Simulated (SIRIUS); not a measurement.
# NbRu (P4/mmm) in SIRIUS: reference runs, part 2 of 2

SIRIUS 7.12.0. The steps go on from the part before.

### 3 Single point, PBEsol (atoms moved at random)

sirius.json

```json
{
  "control": {
    "processing_unit": "cpu",
    "std_evp_solver_name": "lapack",
    "gen_evp_solver_name": "lapack",
    "verbosity": 2,
    "print_forces": true,
    "ortho_rf": true,
    "use_second_variation": true,
    "rmt_max": 3.0,
    "num_bands_to_print": 24,
    "save_wf": true
  },
  "parameters": {
    "electronic_structure_method": "full_potential_lapwlo",
    "xc_functionals": ["XC_GGA_X_PBE_SOL", "XC_GGA_C_PBE_SOL"],
    "core_relativity": "dirac",
    "valence_relativity": "iora",
    "num_fv_states": 26,
    "smearing": "fermi_dirac",
    "smearing_width": 0.0018374661,
    "pw_cutoff": 20,
    "gk_cutoff": 3.68,
    "lmax_apw": 10,
    "lmax_rho": 8,
    "lmax_pot": 8,
    "num_mag_dims": 0,
    "auto_rmt": 0,
    "ngridk": [9, 9, 8],
    "shiftk": [0, 0, 0],
    "num_dft_iter": 80,
    "energy_tol": 1e-07,
    "density_tol": 1e-05,
    "use_symmetry": true
  },
  "settings": {"tol_ne": 1e-10},
  "iterative_solver": {"type": "exact"},
  "mixer": {"type": "anderson", "beta": 0.5, "max_history": 8},
  "unit_cell": {
    "lattice_vectors": [[5.6691783739, 0.0, 0.0], [0.0, 5.6691783739, 0.0], [0.0, 0.0, 6.3872743012]],
    "atom_types": ["Nb", "Ru"],
    "atom_files": {"Nb": "Nb.json", "Ru": "Ru.json"},
    "atoms": {"Nb": [[-0.011789, -0.003151, -0.009431]], "Ru": [[0.497611, 0.511628, 0.510259]]}
  }
}
```

Nb.json

```json
{
  "name": "niobium",
  "symbol": "Nb",
  "number": 41,
  "mass": 92.90638,
  "rmin": 1e-06,
  "rmt": 2.39,
  "nrmt": 800,
  "rinf": 17.91,
  "core": "1s2s2p3s3p3d",
  "valence": [
    {"basis": [{"enu": 0.28, "dme": 0, "n": 0, "auto": 0}, {"enu": 0.28, "dme": 1, "n": 0, "auto": 0}]},
    {"l": 0, "n": 1, "basis": [{"enu": 0.38, "dme": 0, "n": 0, "auto": 0}]},
    {"l": 1, "n": 2, "basis": [{"enu": 0.38, "dme": 0, "n": 0, "auto": 0}]},
    {"l": 2, "n": 3, "basis": [{"enu": 0.38, "dme": 0, "n": 0, "auto": 0}]},
    {"l": 3, "n": 4, "basis": [{"enu": 0.38, "dme": 0, "n": 0, "auto": 0}]}
  ],
  "lo": [
    {"l": 0, "basis": [{"enu": 0.38, "dme": 0, "n": 0, "auto": 0}, {"enu": 0.38, "dme": 1, "n": 0, "auto": 0}]},
    {
      "l": 0,
      "basis": [{"enu": -1.6446, "dme": 0, "n": 4, "auto": 1}, {"enu": -1.6446, "dme": 1, "n": 4, "auto": 1}]
    },
    {
      "l": 0,
      "basis": [{"enu": -1.6446, "dme": 1, "n": 4, "auto": 1}, {"enu": 0.38, "dme": 0, "n": 0, "auto": 0}]
    },
    {"l": 0, "basis": [{"enu": 0.38, "dme": 0, "n": 0, "auto": 0}, {"enu": 3.1811, "dme": 0, "n": 0, "auto": 0}]},
    {"l": 1, "basis": [{"enu": 0.38, "dme": 0, "n": 0, "auto": 0}, {"enu": 0.38, "dme": 1, "n": 0, "auto": 0}]},
    {
      "l": 1,
      "basis": [{"enu": -0.7722, "dme": 0, "n": 4, "auto": 1}, {"enu": -0.7722, "dme": 1, "n": 4, "auto": 1}]
    },
    {
      "l": 1,
      "basis": [{"enu": -0.7722, "dme": 1, "n": 4, "auto": 1}, {"enu": 0.38, "dme": 0, "n": 0, "auto": 0}]
    },
    {"l": 1, "basis": [{"enu": 0.38, "dme": 0, "n": 0, "auto": 0}, {"enu": 3.6012, "dme": 0, "n": 0, "auto": 0}]},
    {"l": 2, "basis": [{"enu": 0.38, "dme": 0, "n": 0, "auto": 0}, {"enu": 0.38, "dme": 1, "n": 0, "auto": 0}]},
    {"l": 2, "basis": [{"enu": 0.38, "dme": 1, "n": 0, "auto": 0}, {"enu": 0.38, "dme": 2, "n": 0, "auto": 0}]},
    {"l": 2, "basis": [{"enu": 0.38, "dme": 0, "n": 0, "auto": 0}, {"enu": 3.111, "dme": 0, "n": 0, "auto": 0}]},
    {"l": 3, "basis": [{"enu": 0.38, "dme": 0, "n": 0, "auto": 0}, {"enu": 0.38, "dme": 1, "n": 0, "auto": 0}]},
    {"l": 3, "basis": [{"enu": 0.38, "dme": 0, "n": 0, "auto": 0}, {"enu": 3.4262, "dme": 0, "n": 0, "auto": 0}]}
  ],
  "free_atom": [... radial grid and density of the free atom, the start of the SCF ...]
}
```

Ru.json

```json
{
  "name": "ruthenium",
  "symbol": "Ru",
  "number": 44,
  "mass": 101.07,
  "rmin": 1e-06,
  "rmt": 2.39,
  "nrmt": 800,
  "rinf": 16.17,
  "core": "1s2s2p3s3p3d",
  "valence": [
    {"basis": [{"enu": 0.28, "dme": 0, "n": 0, "auto": 0}, {"enu": 0.28, "dme": 1, "n": 0, "auto": 0}]},
    {"l": 0, "n": 1, "basis": [{"enu": 0.38, "dme": 0, "n": 0, "auto": 0}]},
    {"l": 1, "n": 2, "basis": [{"enu": 0.38, "dme": 0, "n": 0, "auto": 0}]},
    {"l": 2, "n": 3, "basis": [{"enu": 0.38, "dme": 0, "n": 0, "auto": 0}]},
    {"l": 3, "n": 4, "basis": [{"enu": 0.38, "dme": 0, "n": 0, "auto": 0}]}
  ],
  "lo": [
    {"l": 0, "basis": [{"enu": 0.38, "dme": 0, "n": 0, "auto": 0}, {"enu": 0.38, "dme": 1, "n": 0, "auto": 0}]},
    {
      "l": 0,
      "basis": [{"enu": -2.2555, "dme": 0, "n": 4, "auto": 1}, {"enu": -2.2555, "dme": 1, "n": 4, "auto": 1}]
    },
    {
      "l": 0,
      "basis": [{"enu": -2.2555, "dme": 1, "n": 4, "auto": 1}, {"enu": 0.38, "dme": 0, "n": 0, "auto": 0}]
    },
    {"l": 0, "basis": [{"enu": 0.38, "dme": 0, "n": 0, "auto": 0}, {"enu": 3.1811, "dme": 0, "n": 0, "auto": 0}]},
    {"l": 1, "basis": [{"enu": 0.38, "dme": 0, "n": 0, "auto": 0}, {"enu": 0.38, "dme": 1, "n": 0, "auto": 0}]},
    {
      "l": 1,
      "basis": [{"enu": -1.1622, "dme": 0, "n": 4, "auto": 1}, {"enu": -1.1622, "dme": 1, "n": 4, "auto": 1}]
    },
    {
      "l": 1,
      "basis": [{"enu": -1.1622, "dme": 1, "n": 4, "auto": 1}, {"enu": 0.38, "dme": 0, "n": 0, "auto": 0}]
    },
    {"l": 1, "basis": [{"enu": 0.38, "dme": 0, "n": 0, "auto": 0}, {"enu": 3.6012, "dme": 0, "n": 0, "auto": 0}]},
    {"l": 2, "basis": [{"enu": 0.38, "dme": 0, "n": 0, "auto": 0}, {"enu": 0.38, "dme": 1, "n": 0, "auto": 0}]},
    {"l": 2, "basis": [{"enu": 0.38, "dme": 1, "n": 0, "auto": 0}, {"enu": 0.38, "dme": 2, "n": 0, "auto": 0}]},
    {"l": 2, "basis": [{"enu": 0.38, "dme": 0, "n": 0, "auto": 0}, {"enu": 3.111, "dme": 0, "n": 0, "auto": 0}]},
    {"l": 3, "basis": [{"enu": 0.38, "dme": 0, "n": 0, "auto": 0}, {"enu": 0.38, "dme": 1, "n": 0, "auto": 0}]},
    {"l": 3, "basis": [{"enu": 0.38, "dme": 0, "n": 0, "auto": 0}, {"enu": 3.4262, "dme": 0, "n": 0, "auto": 0}]}
  ],
  "free_atom": [... radial grid and density of the free atom, the start of the SCF ...]
}
```

sirius_start.json

```json
{
  "control": {
    "processing_unit": "cpu",
    "std_evp_solver_name": "lapack",
    "gen_evp_solver_name": "lapack",
    "verbosity": 1,
    "print_forces": false,
    "ortho_rf": true,
    "use_second_variation": true,
    "rmt_max": 3.0,
    "num_bands_to_print": 24,
    "save_wf": false
  },
  "parameters": {
    "electronic_structure_method": "full_potential_lapwlo",
    "xc_functionals": ["XC_LDA_X", "XC_LDA_C_PW"],
    "core_relativity": "dirac",
    "valence_relativity": "iora",
    "num_fv_states": 26,
    "smearing": "fermi_dirac",
    "smearing_width": 0.0055123983,
    "pw_cutoff": 20,
    "gk_cutoff": 2.95,
    "lmax_apw": 10,
    "lmax_rho": 8,
    "lmax_pot": 8,
    "num_mag_dims": 0,
    "auto_rmt": 0,
    "ngridk": [4, 4, 3],
    "shiftk": [0, 0, 0],
    "num_dft_iter": 30,
    "energy_tol": 0.01,
    "density_tol": 0.05,
    "use_symmetry": true
  },
  "settings": {"tol_ne": 1e-10},
  "iterative_solver": {"type": "exact"},
  "mixer": {"type": "anderson", "beta": 0.5, "max_history": 8},
  "unit_cell": {
    "lattice_vectors": [[5.6691783739, 0.0, 0.0], [0.0, 5.6691783739, 0.0], [0.0, 0.0, 6.3872743012]],
    "atom_types": ["Nb", "Ru"],
    "atom_files": {"Nb": "Nb.json", "Ru": "Ru.json"},
    "atoms": {"Nb": [[-0.011789, -0.003151, -0.009431]], "Ru": [[0.497611, 0.511628, 0.510259]]}
  }
}
```

Potentials or basis: all-electron FP-LAPW, apw+lo standard.

The run is started by

```console
OMP_NUM_THREADS=1 sirius.scf --input=sirius_start.json --output=start.json
OMP_NUM_THREADS=1 sirius.scf --input=sirius.json --output=output.json --task=1
```

The program printed:

```text
[info] SIRIUS version : 7.12.0
[info] number of MPI ranks           : 1
[info] MPI grid                      : 1 1
[info] maximum number of OMP threads : 1
[fft] FFT context for density and potential
[fft] =====================================
[fft]   plane wave cutoff                     : 20
[fft]   grid size                             : 40 40 45   total : 72000
[fft]   grid limits                           : -19 20   -19 20   -22 22
[fft]   number of G-vectors within the cutoff : 27729
[fft]   number of G-shells                    : 2059
[fft] FFT context for coarse grid
[fft] =====================================
[fft]   plane wave cutoff                     : 7.36
[fft]   grid size                             : 16 16 18   total : 4608
[fft]   grid limits                           : -7 8   -7 8   -8 9
[fft]   number of G-vectors within the cutoff : 1375
[fft]   number of G-shells                    : 133
[unit cell] lattice vectors
[unit cell]   a1 :       5.6691783739      0.0000000000      0.0000000000
[unit cell]   a2 :       0.0000000000      5.6691783739      0.0000000000
[unit cell]   a3 :       0.0000000000      0.0000000000      6.3872743012
[unit cell] reciprocal lattice vectors
[unit cell]   b1 :       1.1083061588      0.0000000000      0.0000000000
[unit cell]   b2 :       0.0000000000      1.1083061588      0.0000000000
[unit cell]   b3 :       0.0000000000      0.0000000000      0.9837036913
[unit cell] unit cell volume :       205.28433533 [a.u.^3]
[unit cell] 1/sqrt(omega)    :         0.06979464
[... 733 lines left out ...]
[find] Free energy (E-TS)             :   -8347.97193974 (Ha),  -16695.94387947 (Ry)
[find] band gap (eV)                  :       0.00000000
[find] Efermi                         :       0.48883194
[find] iteration : 9, RMS (target) : 6.0193e-06 (1.0000e-05) , energy difference (target) : -1.3137e-08 (1.0000e-07)
[find] converged after 10 SCF iterations!
[find] Charges and magnetic moments
[find] --------------------------------------------------------------------------------
[find] atom      charge    core leakage
[find] --------------------------------------------------------------------------------
[find]    0   38.715639    4.614533e-06
[find]    1   42.466433    2.217898e-07
[find] total core leakage    : 4.83632267e-06
[find] interstitial charge   : 3.817919
[find] total charge          : 84.999992
[find] Energy
[find] --------------------------------------------------------------------------------
[find] valence_eval_sum               :     -13.06965390
[find] core_eval_sum                  :   -4943.07920081
[find] kinetic energy                 :    8663.96001637
[find] enuc                           :  -10116.59960372
[find] <rho|V^{XC}>                   :    -326.53683522
[find] <rho|E^{XC}>                   :    -248.54546142
[find] <mag|B^{XC}>                   :       0.00000000
[find] <rho|V^{H}>                    :  -13293.57203586
[find] smearing (-TS)                 :      -0.00086553
[find] SCF correction                 :      -0.00000750
[find] Total energy                   :   -8347.97107421 (Ha),  -16695.94214841 (Ry)
[find] Free energy (E-TS)             :   -8347.97193974 (Ha),  -16695.94387947 (Ry)
[find] band gap (eV)                  :       0.00000000
[find] Efermi                         :       0.48883194
[ground_state]
[ground_state] ==== total Forces in Ha/bohr =====
[ground_state] atom:    0, force:       0.0027368      0.0042395      0.0052866
[ground_state] atom:    1, force:      -0.0027466     -0.0042548     -0.0053149
[ground_state] ==== contribution from density =====
[ground_state] atom:    0, force:      -0.0233784     -0.0364129     -0.0500186
[ground_state] atom:    1, force:       0.0354536      0.0553369      0.1139231
[ground_state] ==== contribution from Hartree potential =====
[ground_state] atom:    0, force:       0.0299892      0.0467499      0.0706051
[ground_state] atom:    1, force:      -0.0436502     -0.0681707     -0.1404561
[ground_state] ==== contribution from IBS =====
[ground_state] atom:    0, force:      -0.0038740     -0.0060976     -0.0152999
[ground_state] atom:    1, force:       0.0054501      0.0085790      0.0212182
```

It took 4.3 min on 1 thread of Arm Neoverse V1, shared host; peak memory 1.1 GiB.

Results:

| Item | Value |
| --- | --- |
| Free energy | -227159.8888 eV |
| Largest force | 0.378 eV/Å |
| Band gap on the k mesh | none (metal or under the smearing width) |
| All electrons inside the program's atomic spheres | Ru 42.47; Nb 38.72 (radii Nb 2.39, Ru 2.39 bohr) |

Forces in eV/Å, atoms in the order of the input:
```
Ru  -0.141 -0.219 -0.273
Nb   0.141  0.218  0.272
```

Levels at points of the mesh, in eV from the Fermi level:
```tsv
k point	band 11	band 12	band 13	band 14	band 15	band 16	band 17	band 18
(0.00, 0.00, 0.00)	-5.70	-2.38	-2.36	-1.36	0.25	1.68	3.85	4.02
(0.00, 0.00, 0.50)	-4.06	-2.66	-1.66	-1.58	-0.71	0.12	0.65	0.67
```
